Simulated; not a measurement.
# Varying the input for TiI₂

The reference input for the program (plane-wave DFT with PAW):

```yaml
crystal:
  lattice:
    - [3.8604399049, 0.0, 0.0]
    - [-1.9302199525, 3.3432390274, 0.0]
    - [0.0, 0.0, 7.617038]
  atoms:
    - { symbol: Ti, position: [0.0, 0.0, 0.0], spin: 1.0 }
    - { symbol: I, position: [0.33333333, 0.66666667, 0.231488] }
    - { symbol: I, position: [0.66666667, 0.33333333, 0.768512] }
basis:
  ecutwfc: 420
kpoints:
  mp_grid: { grid: [6, 6, 2] }
hamiltonian:
  xc: pbe
scf:
  occupations: { method: gaussian, width: 0.1 }
  lower_state_search: "off"
output:
  forces: true
  stress: true
  eigenvalues: true
  populations: true
magnetization:
  spin_polarized: true
```

Command:

```bash
dft run input.yaml --threads 1 --pin off --max-ram 1331MiB --backend cpu --events-out ev --progress --plain --runs-dir out
```

The run converges in 17 SCF iterations on 14 irreducible k-points: pressure 2.12 GPa, largest force 0.097 eV/Å, no gap, cell moment 1.81 μB.

These settings were drawn at random to show what each does; none of the numbers is a converged property of the crystal. Each trial's input is given as a difference from the reference's; energies are extrapolated to zero smearing where there is one, and pressure is positive in compression.

Trial 1 (strained):

```diff
 crystal:
   lattice:
-    - [3.8604399049, 0.0, 0.0]
-    - [-1.9302199525, 3.3432390274, 0.0]
-    - [0.0, 0.0, 7.617038]
+    - [3.8644985034, -0.0005415782, 0.0244552252]
+    - [-1.9327182722, 3.3055534104, -0.0097472755]
+    - [0.0482526304, 0.0056510533, 7.7223121512]
   atoms:
-    - { symbol: Ti, position: [0.0, 0.0, 0.0], spin: 1.0 }
+    - { symbol: Ti, position: [0.0, 0.0, 0.0] }
 basis:
-  ecutwfc: 420
+  ecutwfc: "23 Ry"
 kpoints:
-  mp_grid: { grid: [6, 6, 2] }
+  mp_grid: { kspacing: 0.74 }
 scf:
-  lower_state_search: "off"
 output:
-  populations: true
+  polarization: {}
-magnetization:
-  spin_polarized: true
```

The program refuses the input:

```text
Error: output.polarization with scf.occupations: <smearing|tetrahedron|explicit> — the Berry phase is that of a manifold of filled bands, the same in number at every k-point — a smearing, tetrahedron or explicit fill defines no such manifold; use scf.occupations.method: fixed on an insulating deck
```

Trial 2:

```diff
 crystal:
   atoms:
-    - { symbol: Ti, position: [0.0, 0.0, 0.0], spin: 1.0 }
+    - { symbol: Ti, position: [0.0, 0.0, 0.0], spin: 3.0 }
 kpoints:
-  mp_grid: { grid: [6, 6, 2] }
+  mp_grid: { grid: [3, 3, 1] }
```

The run converges in 16 SCF iterations on 3 irreducible k-points: energy 71.3 meV per atom above the reference, pressure 3.39 GPa, largest force 0.052 eV/Å, no gap, cell moment 1.99 μB.

Trial 3:

```diff
 crystal:
   atoms:
-    - { symbol: Ti, position: [0.0, 0.0, 0.0], spin: 1.0 }
-    - { symbol: I, position: [0.33333333, 0.66666667, 0.231488] }
-    - { symbol: I, position: [0.66666667, 0.33333333, 0.768512] }
+    - { symbol: Ti, position: [0.259, 0.599, 0.964], spin: 1.54 }
+    - { symbol: I, position: [0.5923333333, 1.2656666667, 1.195488] }
+    - { symbol: I, position: [0.9256666667, 0.9323333333, 1.732512] }
 basis:
-  ecutwfc: 420
+  ecutwfc: "12 Ha"
 kpoints:
-  mp_grid: { grid: [6, 6, 2] }
+  mp_grid: { grid: [0, 4, 4] }
 hamiltonian:
-  xc: pbe
+  xc: tpss
 scf:
+  max_iter: 68
```

The program refuses the input:

```text
Error: YAML parse error: error: line 15 column 7: hamiltonian.xc: unknown variant `tpss`, expected one of `lda`, `lda-pw`, `pw92`, `pbe`, `pbesol`, `rpbe`, `revpbe`, `blyp`, `pbe0`, `revpbe0`, `b3lyp`, `b3lyp5`, `hse06`, `wpbeh`, `hiss`, `lc_wpbe`, `cam_b3lyp`, `hf`, `r2scan` …
```

Next try, with these keys changed back:

```diff
 hamiltonian:
-  xc: tpss
+  xc: pbe
```

The program refuses the input:

```text
Error: invalid value for `kpoints.mp_grid.grid`: each dimension must be in 1..=255
```

Next try, with these keys changed back:

```diff
 kpoints:
-  mp_grid: { grid: [0, 4, 4] }
+  mp_grid: { grid: [6, 6, 2] }
```

The run converges in 17 SCF iterations on 14 irreducible k-points: energy 20.1 meV per atom above the reference, pressure 2.09 GPa, largest force 0.095 eV/Å, no gap, cell moment 1.81 μB. It warns that the cutoff lies under the recommended one, 420 eV for these potentials.

Trial 4:

```diff
 crystal:
   atoms:
-    - { symbol: Ti, position: [0.0, 0.0, 0.0], spin: 1.0 }
+    - { symbol: Ti, position: [0.0, 0.0, 0.0], spin: 1.54 }
 basis:
-  ecutwfc: 420
+  ecutwfc: "11 Ha"
 kpoints:
-  mp_grid: { grid: [6, 6, 2] }
+  mp_grid: { kspacing: 0.5 }
 hamiltonian:
-  xc: pbe
+  xc: pbesol
 scf:
-  lower_state_search: "off"
+  lower_state_search: standard
```

The run converges in 12 SCF iterations on 8 irreducible k-points: pressure -0.64 GPa, largest force 0.186 eV/Å, no gap, cell moment 1.63 μB. It warns that the cutoff lies under the recommended one, 420 eV for these potentials.

Trial 5:

```diff
 crystal:
   atoms:
-    - { symbol: Ti, position: [0.0, 0.0, 0.0], spin: 1.0 }
+    - { symbol: Ti, position: [0.0, 0.0, 0.0], spin: 1.54 }
 basis:
-  ecutwfc: 420
+  ecutwfc: 360
 kpoints:
-  mp_grid: { grid: [6, 6, 2] }
+  mp_grid: { grid: [3, 3, 2] }
 hamiltonian:
-  xc: pbe
+  xc: rpbe
 scf:
-  occupations: { method: gaussian, width: 0.1 }
+  occupations: { method: fixed }
+  max_iter: 87
```

The program refuses the input:

```text
Error: inconsistent input (scf.occupations.method, magnetization): a σ = 0 step fill (method: fixed, or a smearing width below the step floor) with no hard lock on the total moment puts the same N_el/2 bands in each spin channel, which gives a total moment of zero, but the starting moments sum to +1.5400 μB …
```

Next try, with these keys changed back:

```diff
 scf:
-  occupations: { method: fixed }
+  occupations: { method: gaussian, width: 0.1 }
```

The run converges in 51 SCF iterations on 6 irreducible k-points: pressure 1.24 GPa, largest force 0.119 eV/Å, no gap, cell moment 0.00 μB. It warns that the cutoff lies under the recommended one, 420 eV for these potentials; that the count of filled bands differs between k-points; that the starting moments were lost. Forces of RPBE on these PAW sets can be off by 10 %.